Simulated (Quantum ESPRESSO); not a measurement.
The system is TaC.

```xyz
2
Lattice="0.0000 2.2230 2.2230 2.2230 0.0000 2.2230 2.2230 2.2230 0.0000" Properties=species:S:1:pos:R:3 pbc="T T T"
Ta    0.0000    0.0000    0.0000
C     2.2230    2.2230    2.2230
```

Base run:

* Program: Quantum ESPRESSO 7.5
* Functional: PBE
* Potentials or basis: SG15 PBE 1.2
* Cutoff: 1197 eV
* Density cutoff: 4789 eV
* k mesh: 10 × 10 × 10
* Occupations: fermi-dirac, width 0.05 eV
* Spin: no spin polarisation

Its results: band gap on the k mesh none (metal or under the smearing width); pressure 6.4 GPa.

Task: The run is repeated on the same cell with these changes: functional from PBE to HLE16. What comes out?

Result: Band gap on the k mesh none (metal or under the smearing width); pressure -48.7 GPa.

Caveats: spin-orbit coupling is left out, which moves the levels of the heavy elements; the potentials were made for another functional, which shifts forces and pressure (some runs); the cell as given lies far from equilibrium (some runs); the potentials were made for a functional far from this one (some runs).

Wall times with 2 atoms in the input: HLE16 band structure, 46 s; PBE band structure, 50 s. They ran on one thread of AMD EPYC 7B13 (Zen 3). The times give a sense of scale, and aren't a controlled comparison. The hosts were shared with other jobs, which can slow a run.
